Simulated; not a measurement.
# 51V fingerprints of the forms of Mg3V2O8

Level of theory: DFT, PBE, plane waves and PAW, scalar-relativistic, 420 eV cutoff. Q(51V) = -52.00 mb, I = 7/2. The cells come from the Materials Project (computed, not necessarily observed phases), with the atoms as given or relaxed (PBE, cell held). Calculated pressures reach 4 GPa in size in them. Spin–orbit coupling is left out.

Problem. A calculated 51V parameter set reads: |C_Q| = 1.20 MHz, η = 0.87. Which structure does it belong to?
A.
Mg3V2O8
Space group R-3m:H (No. 166); a = 5.9951, c = 13.7318 Å, γ = 120.00°.

```
site  Wyckoff  site symmetry       x       y       z
  Mg       9e           .2/m  0.1667  0.3333  0.3333
   V       6c             3m  0.0000  0.0000  0.8760
  O6      18h             .m  0.8215  0.1785  0.4161
  O7       6c             3m  0.0000  0.0000  0.7443
```
B.
Mg3V2O8
```cif
data_Mg3V2O8
_symmetry_space_group_name_H-M 'Cmce'
_symmetry_Int_Tables_number 64
_cell_length_a 6.0360
_cell_length_b 11.4609
_cell_length_c 8.2933
_cell_angle_alpha 90.000
_cell_angle_beta 90.000
_cell_angle_gamma 90.000
loop_
_atom_site_label
_atom_site_type_symbol
_atom_site_symmetry_multiplicity
_atom_site_Wyckoff_symbol
_atom_site_fract_x
_atom_site_fract_y
_atom_site_fract_z
Mg1 Mg 4 b 0.0000 0.0000 0.5000
Mg3 Mg 8 e 0.7500 0.1362 0.2500
V V 8 f 0.0000 0.3797 0.3802
O11 O 16 g 0.2300 0.8823 0.0005
O19 O 8 f 0.0000 0.5026 0.2460
O21 O 8 f 0.0000 0.2516 0.2729
```

Solution. B. Mg3V2O8 in Cmce gives |C_Q| = 1.20 MHz, η = 0.87; there V has 4 O at 1.71–1.80 Å. Mg3V2O8 in R-3m gives |C_Q| = 0.545 MHz, η = 0.00; there V has 4 O at 1.70–1.81 Å.

Run times: of two timed runs behind this (inputs of 13 to 26 atoms), the shorter took 36 s of wall time and the longer 68 s, on one thread of Arm Neoverse V1 or Arm Neoverse V2. Launch command: `dft run input.yaml --threads 1 --pin off --max-ram 2560MiB --backend cpu --events-out ev --progress --plain --runs-dir out`. The hosts were shared with other jobs. The program was a development build.
